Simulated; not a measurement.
Runs of the program on CrB2. Symmetry: P6/mmm, No. 191, hexagonal system. Conventional cell: a = 2.970 Å, b = 2.970 Å, c = 3.070 Å, α = 90.00°, β = 90.00°, γ = 120.00°. Cr (site symmetry 6/mmm) has 12 B at 2.30 Å as nearest neighbours. Around B (site symmetry -6m2) lie 3 B at 1.71 Å.

| task | level | cell | k mesh | smearing | atoms under strain | gap on the mesh (eV) | pressure (GPa) | moment (μB) |
| --- | --- | --- | --- | --- | --- | --- | --- | --- |
| single point | PBE | as given | 10 × 10 × 9 | gaussian 0.024 eV | - | none | -4.2 | 1.28 |
| single point | PBE | as given | 10 × 10 × 9 | gaussian 0.026 eV | - | none | -4.2 | 1.28 |
| single point | PBE | as given | 10 × 10 × 9 | gaussian 0.025 eV | - | none | -4.2 | 1.28 |
| relaxation of cell and atoms | PBE+D3(BJ) | relaxed | 10 × 10 × 9 | fermi-dirac 0.05 eV | - | none | 0.0 | (a) |
| single point | PBE | as given | 10 × 10 × 9 | gaussian 0.027 eV | - | none | -4.2 | 1.28 |
| elastic constants | LDA | as given | 7 × 7 × 7 | fermi-dirac 0.05 eV | relaxed | none | -21.1 | 0.49 |
| phonons | LDA | as given | 7 × 7 × 7 | fermi-dirac 0.05 eV | - | none | - | 0.49 |
| single point | PBE | as given | 10 × 10 × 9 | gaussian 0.022 eV | - | none | -4.2 | 1.28 |

Alike in all rows: potentials or basis built-in PAW; spin collinear, ferromagnetic start; cutoff (eV) 420.

Estimate the missing entries.

(a) 0.96.

Caveats: a cell with one magnetic atom can't hold antiferromagnetic order, which such compounds often take; the PAW data sets come from PBE, with cores solved anew for the run's functional, which leaves a small shift of forces and pressure (some runs); the plane-wave basis is chosen anew once the cell has moved, so the energies of steps on either side of that aren't comparable (some runs); pairwise dispersion overbinds metals, which lowers pressure and volume (some runs); the cell is more than 3 GPa from zero pressure, which shifts response properties (some runs); elastic constants of metals need much finer meshes, so these are rough (some runs); so large a pressure means that the cell lies far from this level's equilibrium, or that cutoff or potentials fall short (some runs).

A gap of «none» marks a metal or a gap under the smearing width.

Cost: 8 timed runs behind this needed 1.2 to 14 s of wall time each (median 1.5 s), on 2 threads of AMD EPYC 9R45 (Zen 5) or Intel Xeon 6975P-C (Granite Rapids). For example: PBE single point (5 runs), 1.2 to 1.6 s each; PBE+D3(BJ) cell relaxation, 6.2 s; LDA elastic-constant run, 14 s. Launch command: `dft run input.yaml --threads 2 --pin off --max-ram 5632MiB --backend cpu --events-out ev --progress --plain --runs-dir out`. This isn't a like-for-like benchmark. The hosts were shared, so the times are rough. The program was a development build.
